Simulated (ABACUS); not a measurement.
Crystal: LaP.

```
La P
1.0
     0.00000    3.01250    3.01250
     3.01250    0.00000    3.01250
     3.01250    3.01250    0.00000
La P
1 1
Direct
  0.00000 0.00000 0.00000
  0.50000 0.50000 0.50000
```

```yaml
Program: ABACUS 3.10.1
Task: single point
Functional: PBE
Potentials_or_basis: PseudoDojo NC SR 0.4.1 PBE standard
Cutoff: 1510 eV
Density_cutoff: 6041 eV
Basis: plane waves
k_mesh: 8 × 8 × 8
Occupations: fermi-dirac, width 0.05 eV
Spin: no spin polarisation
```

On this cell: pressure 1.0 GPa; largest force zero by symmetry; band gap on the k mesh none (metal or under the smearing width).

The same run follows on a disturbed copy (atoms moved at random, drawn with an rms of 0.05 Å):

```xyz
2
Lattice="0.0000 3.0125 3.0125 3.0125 0.0000 3.0125 3.0125 3.0125 0.0000" Properties=species:S:1:pos:R:3 pbc="T T T"
La   -0.0268    0.0263    0.0151
P     3.0253    2.9864    2.9731
```

What changes?

The energy (extrapolated to zero smearing) moves by +4.0 meV/atom; pressure 1.0 GPa; largest force 0.203 eV/Å; band gap on the k mesh 0.05 eV, indirect (least direct gap 0.24 eV).

Forces on the atoms (eV/Å):
```
La   0.093 -0.125 -0.131
P   -0.093  0.125  0.131
```

Stress tensor (GPa, compression positive):
```
 0.97  0.06  0.06
 0.06  1.07 -0.07
 0.06 -0.07  1.09
```

Caveats: spin-orbit coupling is left out, which moves the levels of the heavy elements (some runs).

A k mesh can miss the band edges.

Run times: of two timed runs behind this (PBE single point; inputs of 2 atoms), the shorter took 13 s of wall time and the longer 2.2 min, on 4 MPI ranks of AMD EPYC 9R45 (Zen 5). Launch command: `OMP_NUM_THREADS=1 mpirun -np 4 abacus > log`. The hosts were shared with other jobs, which can slow a run.
